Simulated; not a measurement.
The system is BaC2.

```
Ba C
1.0
    -2.20352    2.20352    3.63449
     2.20352   -2.20352    3.63449
     2.20352    2.20352   -3.63449
Ba C
1 2
Direct
  0.00000 0.00000 0.00000
  0.41299 0.41299 0.00000
  0.58701 0.58701 0.00000
```

The cell comes from a database or a generator and needn't be the stable form of this composition.

Program: an electronic-structure code. Alike in all runs: task band structure; potentials or basis built-in PAW; no spin polarisation; cell as given; smearing fixed. Hardware: 1 × NVIDIA H100 80GB HBM3 with 2 threads of AMD EPYC 7R13 Processor (Zen 3) (shared host).

Question: Order these runs on this cell by their wall time, lowest first.
A. level PBEsol; k mesh 8 × 8 × 8; cutoff (eV) 420; level pbesol
B. level HSE06; k mesh 6 × 6 × 6; cutoff (eV) 420; level hse06
C. level r2SCAN; k mesh 8 × 8 × 8; cutoff (eV) 500; level r2scan

Answer: A (1.7 s), C (3.6 s), B (56 s).

Not every run made on this cell is shown here.
